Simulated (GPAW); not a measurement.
# CuF2 (P4/mmm) in GPAW: convergence with basis set

Aim: find how far basis set must go before the results for CuF2 settle, at LDA. This setting moves, with any that are tied to it; all else stays.

Program: GPAW 26.7.0. These are calculated values, not measurements. Logs are shortened: lines on timing, memory, paths and dates and some standing lists are left out, and cuts for length are marked. The log counts tension as positive stress, the text compression.

**1. The structure**

The structure is tetragonal, space group P4/mmm (No. 123). Conventional cell: a = 3.747 Å, b = 3.747 Å, c = 3.607 Å, α = 90.00°, β = 90.00°, γ = 90.00°. Cu (site symmetry 4/mmm) is surrounded by 4 F at 1.87 Å. F (site symmetry mmm) has 2 Cu at 1.87 Å as nearest neighbours.

The cell comes from a database or a generator and needn't be the stable form of this composition.

**2. With basis set lcao:sz(dzp)**

run.py

```python
from ase.dft.bandgap import bandgap
from ase.io import read, write
from gpaw import GPAW

atoms = read('CuF2.xyz')

calc = GPAW(mode='lcao',
            h=0.16,
            basis='sz(dzp)',
            xc='LDA',
            kpts={'size': (6, 6, 6), 'gamma': True},
            occupations={'name': 'fermi-dirac', 'width': 0.05},
            convergence={'density': 1e-05, 'energy': 1e-05},
            maxiter=100,
            txt='gpaw.txt')
atoms.calc = calc
energy = atoms.get_potential_energy()
forces = atoms.get_forces()
calc.write('gs.gpw')
write('result.traj', atoms)
print(f'Energy: {energy:.6f} eV')
print('Forces (eV/A):')
print(forces.round(4))
print('Fermi level:', round(calc.get_fermi_level(), 4), 'eV')
print(f'Gap: {bandgap(calc)[0]:.4f} eV, direct: {bandgap(calc, direct=True)[0]:.4f} eV')
```

CuF2.xyz

```xyz
3
Lattice="3.7470110000 0.0000000000 0.0000000000 0.0000000000 3.7470110000 0.0000000000 0.0000000000 0.0000000000 3.6073050000" Properties=species:S:1:pos:R:3 pbc="T T T"
Cu     0.0000000000      0.0000000000      0.0000000000
F      0.0000000000      1.8735055000      0.0000000000
F      1.8735055000      0.0000000000      0.0000000000
```

Potentials or basis: the program's PAW data sets (release 1.2.1) made for this functional, lcao:sz(dzp).

Started as:

```console
OMP_NUM_THREADS=1 python run.py
```

Wall time 14 s (1 thread of Arm Neoverse V1, shared host); peak memory 0.18 GiB.

What came out:

* Free energy: -8.0496 eV
* Band gap on the k mesh: none (metal or under the smearing width)

**3. With basis set lcao:szp(dzp)**

Edit run.py of step 2 so:

```diff
@@ -8,3 +8,3 @@
             h=0.16,
-            basis='sz(dzp)',
+            basis='szp(dzp)',
             xc='LDA',
```

CuF2.xyz is that of step 2.

Potentials or basis: the program's PAW data sets (release 1.2.1) made for this functional, lcao:szp(dzp).

Started as:

```console
OMP_NUM_THREADS=1 python run.py
```

Run time: 41 s. Hardware: 1 thread of Arm Neoverse V1, shared host; peak memory 0.19 GiB.

What came out:

```yaml
Free_energy: -10.1230 eV
Band_gap_on_the_k_mesh: none (metal or under the smearing width)
```

**4. With basis set lcao:dz(dzp)**

Edit run.py of step 3 so:

```diff
@@ -8,3 +8,3 @@
             h=0.16,
-            basis='szp(dzp)',
+            basis='dz(dzp)',
             xc='LDA',
```

CuF2.xyz is that of step 3.

Potentials or basis: the program's PAW data sets (release 1.2.1) made for this functional, lcao:dz(dzp).

Started as:

```console
OMP_NUM_THREADS=1 python run.py
```

Run time: 16 s. Hardware: 1 thread of Arm Neoverse V1, shared host; peak memory 0.18 GiB.

Results:

```yaml
Free_energy: -11.3166 eV
Band_gap_on_the_k_mesh: none (metal or under the smearing width)
```

**5. With basis set lcao:dzp**

Edit run.py of step 4 so:

```diff
@@ -8,3 +8,3 @@
             h=0.16,
-            basis='dz(dzp)',
+            basis='dzp',
             xc='LDA',
```

CuF2.xyz is that of step 4.

Potentials or basis: the program's PAW data sets (release 1.2.1) made for this functional, lcao:dzp.

Started as:

```console
OMP_NUM_THREADS=1 python run.py
```

Run time: 50 s. Hardware: 1 thread of Arm Neoverse V1, shared host; peak memory 0.19 GiB.

It converged, with:

| Property | Result |
| --- | --- |
| Free energy | -11.8747 eV |
| Band gap on the k mesh | none (metal or under the smearing width) |

**6. With basis set fd**

Edit run.py of step 5 so:

```diff
@@ -6,5 +6,4 @@
 
-calc = GPAW(mode='lcao',
+calc = GPAW(mode='fd',
             h=0.16,
-            basis='dzp',
             xc='LDA',
@@ -12,2 +11,3 @@
             occupations={'name': 'fermi-dirac', 'width': 0.05},
+            nbands=25,
             convergence={'density': 1e-05, 'energy': 1e-05},
```

CuF2.xyz is that of step 5.

Potentials or basis: the program's PAW data sets (release 1.2.1) made for this functional, fd.

Started as:

```console
OMP_NUM_THREADS=1 python run.py
```

It took 2.3 min on 1 thread of Arm Neoverse V1, shared host; peak memory 0.47 GiB.

It converged, with:

| Property | Result |
| --- | --- |
| Free energy | -13.4008 eV |
| Band gap on the k mesh | none (metal or under the smearing width) |

**7. With basis set pw**

Edit run.py of step 6 so:

```diff
@@ -2,3 +2,4 @@
 from ase.io import read, write
-from gpaw import GPAW
+from ase.units import GPa
+from gpaw import GPAW, PW
 
@@ -6,4 +7,3 @@
 
-calc = GPAW(mode='fd',
-            h=0.16,
+calc = GPAW(mode=PW(800),
             xc='LDA',
@@ -18,2 +18,3 @@
 forces = atoms.get_forces()
+stress = atoms.get_stress()
 calc.write('gs.gpw')
@@ -23,2 +24,3 @@
 print(forces.round(4))
+print('Stress (GPa):', (stress / GPa).round(3))
 print('Fermi level:', round(calc.get_fermi_level(), 4), 'eV')
```

CuF2.xyz is that of step 6.

Potentials or basis: the program's PAW data sets (release 1.2.1) made for this functional, pw.

Started as:

```console
OMP_NUM_THREADS=1 python run.py
```

gpaw.txt:

```text
__  _  _
 | _ |_)|_||  |
 |__||  | ||/\| - 26.7.0

Input parameters:
  mode=PW(ecut=800.0),
  convergence={'density': 1e-05, 'energy': 1e-05},
  kpts=MonkhorstPack(size=(6, 6, 6), gamma=True),
  maxiter=100,
  nbands=25,
  occupations=Occupations(name='fermi-dirac', width=0.05),
  xc=XC(name='LDA')

Diagonalizing LCAO Hamiltonian
Converting LCAO to pw mode
   .--------.
  /|        |
 * |        |
 | |        |
 | .--------.
 |/        /
 Cu--F----*

Atoms  # Å, Bohr magnetons
|   | symbol |        x |        y |        z |    initial magnetic moments |
|---|--------|----------|----------|----------|-----------------------------|
| 0 |     Cu | 0.000000 | 0.000000 | 0.000000 | ( 0.0000,  0.0000,  0.0000) |
| 1 |      F | 0.000000 | 1.873506 | 0.000000 | ( 0.0000,  0.0000,  0.0000) |
| 2 |      F | 1.873506 | 0.000000 | 0.000000 | ( 0.0000,  0.0000,  0.0000) |

Unit cell  # Å
| periodic |        x |        y |        z |  lengths |    angles |
|----------|----------|----------|----------|----------|-----------|
|      yes | 3.747011 | 0.000000 | 0.000000 | 3.747011 | 90.000000 |
|      yes | 0.000000 | 3.747011 | 0.000000 | 3.747011 | 90.000000 |
|      yes | 0.000000 | 0.000000 | 3.607305 | 3.607305 | 90.000000 |

Number of symmetries: 16
Symmetry operations  # r_c * U_cc + t_c -> r_c
|    | kind |            matrix            |
|----|------|------------------------------|
|  0 |  E   |  1, 0, 0,  0, 1, 0,  0, 0, 1 |
|  1 |  σ   |  1, 0, 0,  0, 1, 0,  0, 0,-1 |
|  2 |  σ   |  1, 0, 0,  0,-1, 0,  0, 0, 1 |
|  3 |  C2  |  1, 0, 0,  0,-1, 0,  0, 0,-1 |
|  4 |  σ   |  0, 1, 0,  1, 0, 0,  0, 0, 1 |
|  5 |  C2  |  0, 1, 0,  1, 0, 0,  0, 0,-1 |
|  6 |  C4  |  0, 1, 0, -1, 0, 0,  0, 0, 1 |
|  7 |  S4  |  0, 1, 0, -1, 0, 0,  0, 0,-1 |
|  8 |  C4  |  0,-1, 0,  1, 0, 0,  0, 0, 1 |
|  9 |  S4  |  0,-1, 0,  1, 0, 0,  0, 0,-1 |
| 10 |  σ   |  0,-1, 0, -1, 0, 0,  0, 0, 1 |
| 11 |  C2  |  0,-1, 0, -1, 0, 0,  0, 0,-1 |
| 12 |  σ   | -1, 0, 0,  0, 1, 0,  0, 0, 1 |
| 13 |  C2  | -1, 0, 0,  0, 1, 0,  0, 0,-1 |
| 14 |  C2  | -1, 0, 0,  0,-1, 0,  0, 0, 1 |
| 15 |  i   | -1, 0, 0,  0,-1, 0,  0, 0,-1 |

BZ-sampling:
  Number of BZ points: 216
  Number of IBZ points: 40

  Monkhorst-Pack size: [6, 6, 6]
  Monkhorst-Pack shift: [0.08333333333333333, 0.08333333333333333, 0.08333333333333333]

K-points  # in reciprocal-cell coordinates
|     |                                coordinates |     weight |
|-----|--------------------------------------------|------------|
|   0 | (  0.00000000,   0.00000000,   0.00000000) | 0.00462963 |
|   1 | (  0.00000000,   0.00000000,   0.16666667) | 0.00925926 |
|   2 | (  0.00000000,   0.00000000,   0.33333333) | 0.00925926 |
|   3 | (  0.00000000,   0.00000000,   0.50000000) | 0.00462963 |
|   4 | (  0.16666667,   0.00000000,   0.00000000) | 0.01851852 |
|   5 | (  0.16666667,   0.00000000,   0.16666667) | 0.03703704 |
|   6 | (  0.16666667,   0.00000000,   0.33333333) | 0.03703704 |
|   7 | (  0.16666667,   0.00000000,   0.50000000) | 0.01851852 |
|   8 | (  0.16666667,   0.16666667,   0.00000000) | 0.01851852 |
|   9 | (  0.16666667,   0.16666667,   0.16666667) | 0.03703704 |
| ... |                                            |            |
|  39 | (  0.50000000,   0.50000000,   0.50000000) | 0.00462963 |

Plane wave coefficients: 2640
Cutoff: 800.0 eV

Spin-components: 1 (collinear spins)
Bands:           25
Projectors:      16
Spin-degeneracy: 2
Datatype:        complex128

Parallelization:
  kpt:    1
  domain: 1
  band:   1

Density:
  Valence electrons: 25.0
  Components: 1
  Grid points: [25 25 24]
  Charge: 0.0  # |e|

Potential:
  Grid points: [25 25 24]

species:
  Cu:
    name:    Copper
    Z:       29.0
    valence: 11
    core:    18
    charge:  0.0  # [|e|]
    compensation charges:
      type: gauss
      rc: 0.33  # [Å]
      lmax: 2
    cutoffs:
      filter: 2.06  # [Å]
      core: 2.43  # [Å]
    projectors
    | kind |    occ | energy [eV] | rcut [Å] |
    |------|--------|-------------|----------|
    |   4s |  1.000 |      -4.857 |    1.164 |
    |   4p |  0.000 |      -0.783 |    1.164 |
    |   3d | 10.000 |      -5.324 |    1.058 |
    |    s |        |      22.354 |    1.164 |
    |    p |        |      26.429 |    1.164 |
    |    d |        |      21.887 |    1.058 |

    Using partial waves for Cu as LCAO basis

  F:
    name:    Fluorine
    Z:       9.0
    valence: 7
    core:    2
    charge:  0.0  # [|e|]
    compensation charges:
      type: gauss
      rc: 0.20  # [Å]
      lmax: 2
    cutoffs:
      filter: 1.14  # [Å]
      core: 0.74  # [Å]
    projectors
    | kind |    occ | energy [eV] | rcut [Å] |
    |------|--------|-------------|----------|
    |   2s |  2.000 |     -29.647 |    0.635 |
    |   2p |  5.000 |     -11.293 |    0.635 |
    |    s |        |      -2.435 |    0.635 |
    |    p |        |      15.918 |    0.635 |
    |    d |        |       0.000 |    0.635 |

    Using partial waves for F as LCAO basis

Reference energy: -50349.014632  # eV

eigensolver:
  PPCG
  Converge bands: occupied
  niter=2

density mixing:
  MSR1-Mixer
  Pratt-step length: 0.05
  Maximum mixing coefficient: 0.75
  Old densities: 10
  SVD Regularization: 0.005
  Good broyden scale: 1.0
  Trust region scale: 1.0
  Backstep threshold: 4.0
  History deletion threshold: 6.0
  Fourier metric: weight=20.0, sigma=0.015

occupation numbers:
  Fermi-Dirac:
    width: 0.0500  # eV

poisson solver:
  ecut: 6400.0  # eV

xc functional:
  name: None

convergence criteria:
- Maximum integral of absolute [dens]ity change: 1e-05 electrons / valence electron
- Maximum [total energy] change in last 3 cyles: 1e-05 eV / valence electron
- Maximum integral of absolute [eigenst]ate change: 4e-08 eV^2 / valence electron
maximum number of iterations: 100

SCF iterations
|iter     | |      energy | eigst |  dens |
|---------|-|-------------|-------|-------|
|iter:   1| |  -16.522638 | -0.28 |       |
|iter:   2| |  -15.366800 | -1.64 | -1.03 |
|iter:   3| |  -13.238072 | -0.74 | -1.10 |
|iter:   4| |  -13.125172 | -2.57 | -1.50 |
|iter:   5| |  -13.075502 | -2.57 | -1.73 |
|iter:   6| |  -13.075263 | -4.23 | -2.74 |
|iter:   7| |  -13.075202 | -5.16 | -3.01 |
|iter:   8| |  -13.075189c| -5.93 | -3.53 |
|iter:   9| |  -13.075190c| -7.47c| -4.35 |
|iter:  10| |  -13.075190c| -7.66c| -4.83 |
|iter:  11| |  -13.075190c| -8.28c| -5.66c|

Converged in 11 steps
Energy contributions relative to reference atoms: (reference = -50349.014632)

Energy contributions:
  Kinetic:          -2.469594
  Coulomb:          -0.951740
  Zero:              0.221275
  External:          0.000000
  Xc:               -9.867727
  Entropy:          -0.014807
  Spinorbit:         0.000000
  ----------------------------
  Free energy:     -13.082593
  Extrapolated:    -13.075190

dipole moment: (-19.323533, -19.323533, -29.359844)  # |e|*Ang

Fermi level: -1.363
Eigenvalues  # (at kpt = [0.000, 0.000, 0.000])
| band index |      eig [eV] | occ [0-2] |
|------------|---------------|-----------|
|          0 |       -23.439 |     2.000 |
|        ... |               |           |
|          5 |        -3.720 |     2.000 |
|          6 |        -3.639 |     2.000 |
|          7 |        -3.639 |     2.000 |
|          8 |        -3.378 |     2.000 |
|          9 |        -3.060 |     2.000 |
|         10 |        -2.966 |     2.000 |
[... 8 lines left out ...]
|         19 |        14.937 |     0.000 |
|         20 |        18.314 |     0.000 |
|        ... |               |           |
|         24 |        21.689 |     0.000 |

No gap
No difference between direct/indirect transitions

Forces  # eV/Ang
|       x |       y |       z |
|---------|---------|---------|
| 0.00000 | 0.00000 | 0.00000 |  # Cu   0
| 0.00000 | 0.00000 | 0.00000 |  # F    1
| 0.00000 | 0.00000 | 0.00000 |  # F    2

Stress tensor  # eV/Ang^3
|        x |        y |        z |
|----------|----------|----------|
| 0.058781 | 0.000000 | 0.000000 |
| 0.000000 | 0.058781 | 0.000000 |
| 0.000000 | 0.000000 | 0.015606 |

# Writing to gs.gpw (mode='')
```

Run time: 43 s. Hardware: 1 thread of Arm Neoverse V1, shared host; peak memory 0.21 GiB.

Results:

```
Free energy            : -13.0826 eV
Pressure               : -7.1 GPa
Band gap on the k mesh : none (metal or under the smearing width)
```

**8. Summary**

```tsv
basis set	energy less the tightest run, at zero smearing (meV/atom)	SCF cycles	CPU time (s)	peak memory (GiB)
lcao:sz(dzp)	1678.85	12	14	0.18
lcao:szp(dzp)	986.65	10	41	0.19
lcao:dz(dzp)	588.67	9	16	0.18
lcao:dzp	402.63	10	50	0.19
fd	-106.06	13	140	0.47
pw	0.00	11	43	0.21
```

Not settled before the last step: the energy (to 1 meV/atom). The tightest run that finished is the yardstick and may itself not be fully converged.

Caveats: with these Cu and Au data sets, volumes or pressures lay over 1.5 % or 2 GPa off other programs in two to four cells of ten; an odd number of electrons without spin polarisation forces a metal; a magnetic or distorted state may lie lower; the run has no spin polarisation; semilocal functionals often make such compounds metallic where correlation or magnetic order opens a gap, which also shifts bond lengths.
